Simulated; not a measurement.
# Be4Si2H2O9, one structure, two calculations

Cell: a COD entry whose atoms were relaxed with PBE, the cell held.

Space group Cmc2_1 (No. 36); a = 8.7135, b = 15.2680, c = 4.5683 Å.

```
site  Wyckoff  site symmetry       x       y       z
 Be1       8b              1  0.8285  0.0535  0.8443
 Be5       8b              1  0.6730  0.2209  0.8495
  Si       8b              1  0.6747  0.1136  0.3481
 H13       4a            m..  0.5000  0.6984  0.5682
 H15       4a            m..  0.5000  0.3651  0.5560
 O17       8b              1  0.7081  0.1242  0.9972
 O21       8b              1  0.7938  0.0428  0.4936
 O25       8b              1  0.7049  0.2098  0.4988
 O29       4a            m..  0.5000  0.0818  0.4139
 O31       4a            m..  0.5000  0.2583  0.9110
 O33       4a            m..  0.5000  0.5914  0.8998
```

One atom of each set is listed; the run and its k-mesh use a cell of 34 atoms with edges of 8.79, 8.79, 4.57 Å.

First run. Level of theory: DFT, PBE, plane waves and PAW, scalar-relativistic, 420 eV cutoff, Γ-centred 3×3×5 k-points, Fermi–Dirac smearing 0.02 eV.

| site | V_zz (10²¹ V/m²) | η |
| --- | --- | --- |
| Be1 | -0.20 | 0.52 |
| Be5 | -0.15 | 0.57 |
| Si | 0.45 | 0.45 |
| H13 | 3.87 | 0.08 |
| H15 | 3.96 | 0.08 |
| O17 | -6.46 | 0.69 |
| O21 | -6.27 | 0.80 |
| O25 | -6.13 | 0.75 |
| O29 | 8.82 | 0.25 |
| O31 | 11.36 | 0.59 |
| O33 | 11.66 | 0.57 |

Second run. The same atoms and settings, except that the functional is r2SCAN and the cutoff is 500 eV.

(1) Given the first result, estimate the second.

Results:

(1) 

```json
{"site": "Be1", "V_zz": "-0.19", "η": "0.50", "change of V_zz": "+0.01"}
{"site": "Be5", "V_zz": "-0.15", "η": "0.57", "change of V_zz": "0.00"}
{"site": "Si", "V_zz": "0.44", "η": "0.45", "change of V_zz": "-0.01"}
{"site": "H13", "V_zz": "3.80", "η": "0.08", "change of V_zz": "-0.07"}
{"site": "H15", "V_zz": "3.88", "η": "0.08", "change of V_zz": "-0.08"}
{"site": "O17", "V_zz": "-6.31", "η": "0.73", "change of V_zz": "+0.15"}
{"site": "O21", "V_zz": "-6.11", "η": "0.84", "change of V_zz": "+0.16"}
{"site": "O25", "V_zz": "-5.97", "η": "0.79", "change of V_zz": "+0.16"}
{"site": "O29", "V_zz": "8.70", "η": "0.26", "change of V_zz": "-0.12"}
{"site": "O31", "V_zz": "11.85", "η": "0.54", "change of V_zz": "+0.49"}
{"site": "O33", "V_zz": "12.18", "η": "0.52", "change of V_zz": "+0.52"}
```

The largest change of V_zz is on O33, from 11.66 to 12.18. In per cent, |V_zz| changes by -2 on H, -3 to +4 on O (all sites that start above 0.5).

For the second run: The largest force is 0.4 eV/Å, so the atoms aren't at the calculated equilibrium and relaxing them would move these values.

Of two timed runs behind this (inputs of 34 atoms), the shorter took 82 s of wall time and the longer 2.6 min, on one thread of Intel Xeon Platinum 8488C (Sapphire Rapids). Launch command: `dft run input.yaml --threads 1 --pin off --max-ram 3072MiB --backend cpu --events-out ev --progress --plain --runs-dir out`. The hosts were shared with other jobs. The program was a development build.
